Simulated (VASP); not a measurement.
A run of VASP 6.6.1 is set up as follows.

The input INCAR:

```
SYSTEM = AlH3
  ALGO = Normal
  EDIFF = 1E-6
  ENCUT = 520
  GGA = PE
  ISIF = 2
  ISMEAR = -1
  LASPH = .True.
  LCHARG = .False.
  LREAL = .False.
  LWAVE = .False.
  NBANDS = 16
  NELM = 100
  PREC = Accurate
  SIGMA = 0.05
```

KPOINTS

```
k-points
0
Gamma
  4 4 4
  0 0 0
```

Contents of POSCAR:

```
AlH3
1.0
    2.2060861200      3.8210532500      0.0000001600
   -2.2060861200      3.8210532500      0.0000001600
    0.0000000000     -2.5473690000      3.9017408900
Al H
2 6
Direct
    0.0070763257     -0.0088849732     -0.0041591690
    0.4953192403      0.5061515464      0.5039019492
    0.9341258982      0.5631784576      0.7606175920
    0.2798141811      0.8898239118      0.7589247714
    0.6023268041      0.2261415806      0.7503545084
    0.1115523137      0.4014711859      0.2465658138
    0.6577351613      0.1412222338      0.1649296789
    0.3503277504      0.8513281375      0.3254982439
```

Potentials or basis: VASP PAW PBE potentials, release 64 (Al, H).

Launch:

```sh
$ cat potpaw_PBE.64/Al/POTCAR potpaw_PBE.64/H/POTCAR > POTCAR
$ mpirun -np 1 vasp_std > vasp.out
```

Question: Predict the pressure.

Answer: -0.4 GPa.

Question: Estimate the band gap on the k mesh.

Answer: 1.52 eV, indirect (least direct gap 2.62 eV).

Question: Estimate the largest force.

Answer: 0.949 eV/Å.

Forces on the atoms (eV/Å):
```
Al  -0.251  0.026 -0.059
Al   0.822  0.049 -0.167
H   -0.481  0.062 -0.155
H   -0.471 -0.513  0.526
H   -0.217  0.756 -0.531
H   -0.137 -0.333 -0.168
H    0.174  0.141  0.779
H    0.560 -0.187 -0.225
```

Caveat: the k mesh is coarse (spacing up to 0.43 Å⁻¹), so the values aren't converged. A k mesh can miss the band edges.

The PBE single point behind this (8 atoms in its input) took 25 s (wall time) on one MPI rank of AMD EPYC 9R45 (Zen 5). The host was shared with other jobs.
